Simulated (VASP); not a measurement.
Write the native input for VASP 6.6.1 that does the following.

- Task: relaxation of cell and atoms
- Functional: PBE
- Dispersion: rVV10
- Potentials or basis: VASP PAW PBE potentials, release 64 (Sb, Mg)
- Cutoff: 600 eV
- k mesh: 7 × 7 × 4
- Occupations: fermi-dirac, width 0.05 eV
- Spin: no spin polarisation
- Further INCAR settings: ALGO = Fast; EDIFF = 1e-06; IBRION = 2; EDIFFG = -0.01; NSW = 60; ISIF = 3

The structure of Mg3Sb2 lies in POSCAR:

```
Mg3Sb2
1.0
    4.5820000000      0.0000000000      0.0000000000
   -2.2910000000      3.9681284001      0.0000000000
    0.0000000000      0.0000000000      7.2440000000
Sb Mg
2 3
Direct
    0.6666666667      0.3333333333      0.7650000000
    0.3333333333      0.6666666667      0.2350000000
    0.0000000000      0.0000000000      0.0000000000
    0.6666666667      0.3333333333      0.3700000000
    0.3333333333      0.6666666667      0.6300000000
```

The input as run:

INCAR

```
PREC     = Accurate       # precision mode
ENCUT    = 600            # plane-wave cutoff, eV
EDIFF    = 1E-6           # SCF threshold, eV
ISMEAR   = -1             # smearing method
SIGMA    = 0.05           # smearing width, eV
LREAL    = F              # projectors in reciprocal space
LASPH    = T              # aspherical terms in the spheres
NELM     = 60             # most SCF steps
ALGO     = Fast           # electronic algorithm
ISIF     = 3              # what is computed and relaxed
LWAVE    = F              # write WAVECAR
LCHARG   = F              # write CHGCAR
GGA      = PE             # functional
LUSE_VDW = T            
IVDW_NL  = 2            
BPARAM   = 10.0         
CPARAM   = 0.0093       
IBRION   = 2              # ionic algorithm
NSW      = 60             # ionic steps
EDIFFG   = -0.01          # ionic threshold
```

KPOINTS

```
regular mesh
0
Gamma
  7 7 4
```

Potentials or basis: VASP PAW PBE potentials, release 64 (Sb, Mg).

Launch:

```sh
$ cat potpaw_PBE.64/Sb/POTCAR potpaw_PBE.64/Mg/POTCAR > POTCAR
$ mpirun -np 1 vasp_std > vasp.out
```

Results of the run:

```json
{"Relaxed volume": "26.33 Å³/atom", "Relaxed cell": "a = 4.584 Å, b = 4.584 Å, c = 7.233 Å, α = 90.00°, β = 90.00°, γ = 120.00°", "Space group after relaxing (to 0.05 Å)": "P-3m1 (No. 164)", "Energy gained by relaxing": "8.3 meV/atom", "Ionic steps": "7", "Pressure after relaxing": "0.0 GPa", "Largest force after relaxing": "0.005 eV/Å", "Band gap on the k mesh": "0.16 eV, indirect (least direct gap 1.01 eV)"}
```

Caveat: spin-orbit coupling is left out, which moves the levels of the heavy elements; an odd mesh through Γ misses points on the zone boundary, where band edges often lie.

Wall time 8.1 min on 1 thread of AMD EPYC 9R45 (Zen 5), with other jobs on the host, peak memory 0.62 GiB.
